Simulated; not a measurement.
# TlF: a tetragonal deformation path

An exercise on one series of results from a longer session: the logs are not shown, and one member is left open.

Method: DFT r2SCAN, scalar-relativistic, plane waves, PAW.

**The system as given**

It takes space group I4/mmm (No. 139, tetragonal). The conventional cell has a = 3.771 Å, b = 3.771 Å, c = 6.115 Å, α = 90.00°, β = 90.00°, γ = 90.00°. Around Tl (site symmetry 4/mmm) lie 6 F at 2.67 to 3.06 Å. Around F (site symmetry 4/mmm) lie 6 Tl at 2.67 to 3.06 Å.

Coordinates:

```cif
data_structure
_symmetry_space_group_name_H-M 'I4/mmm'
_symmetry_Int_Tables_number 139
_cell_length_a 3.7710
_cell_length_b 3.7710
_cell_length_c 6.1150
_cell_angle_alpha 90.000
_cell_angle_beta 90.000
_cell_angle_gamma 90.000
_cell_volume 86.96
loop_
_atom_site_label
_atom_site_type_symbol
_atom_site_symmetry_multiplicity
_atom_site_Wyckoff_symbol
_atom_site_fract_x
_atom_site_fract_y
_atom_site_fract_z
_atom_site_occupancy
Tl1 Tl 2 a 0.00000 0.00000 0.00000 1
F1 F 2 b 0.50000 0.50000 0.00000 1
```

The cell is taken as given, not relaxed at this level.

The first run:

input.yaml reads:

```yaml
crystal:
  lattice:
    - [-1.8855, 1.8855, 3.0575]
    - [1.8855, -1.8855, 3.0575]
    - [1.8855, 1.8855, -3.0575]
  atoms:
    - { symbol: Tl, position: [0.0, 0.0, 0.0] }
    - { symbol: F, position: [0.5, 0.5, 0.0] }
basis:
  ecutwfc: 500
kpoints:
  mp_grid: { grid: [12, 12, 12] }
hamiltonian:
  xc: r2scan
scf:
  occupations: { method: gaussian, width: 0.05 }
output:
  forces: true
  stress: true
  eigenvalues: true
  write_density: true
  write_potential: true
  elf: true
  volumetric_format: npy
```

Launch:

```sh
dft run input.yaml --threads 1 --pin off --max-ram 2560MiB --backend cpu --events-out ev --progress --plain --runs-dir out
```

Steps of the session up to this table: The undisturbed cell; At ρ = 0.850; At ρ = 1.200; ρ = 0.920; At ρ = 1.100; Point ρ = 0.960; ρ = 1.050; Point ρ = 0.800; At ρ = 1.300.

One table of the session follows, with a row left open; its other results are not shown here.

It belongs to the step «The scan collected». The scan, with free energies counted from the undisturbed cell:

| ρ | ΔE (meV/atom) | pressure (GPa) | gap on the mesh (eV) |
| --- | --- | --- | --- |
| 0.800 | -15.5 | 0.4 | 2.35 |
| 0.850 | -30.1 | -0.3 | 2.40 |
| 0.920 | ? | ? | ? |
| 0.960 | -15.6 | 0.4 | 2.35 |
| 1.000 | 0.0 | 1.2 | 2.30 |
| 1.050 | 26.0 | 2.3 | 2.23 |
| 1.100 | 59.0 | 3.8 | 2.14 |
| 1.200 | 147.3 | 7.3 | 1.97 |
| 1.300 | 268.1 | 11.6 | 1.52 |

**Question.** Estimate the row for ρ = 0.920.

Worked estimate for «ΔE (meV/atom)». A straight line through the neighbours (0.850, -30.1) and (0.960, -15.6) gives -30.1 + (-15.6 + 30.1) × (0.920 − 0.850) / (0.960 − 0.850) = -20.9; a parabola fitted to 4 rows on both sides gives -27.7.

The run gave: ΔE (meV/atom): -26.3; pressure (GPa): -0.1; gap on the mesh (eV): 2.39. In «ΔE (meV/atom)» the line misses by +5.4 and the parabola by -1.4.

Time and hardware: 9 of the runs behind this (r2SCAN single point; inputs of 2 atoms) took 12 to 17 s of wall time each (median 12 s), on one thread of Arm Neoverse V1. The hosts were shared, and the program was a development build.
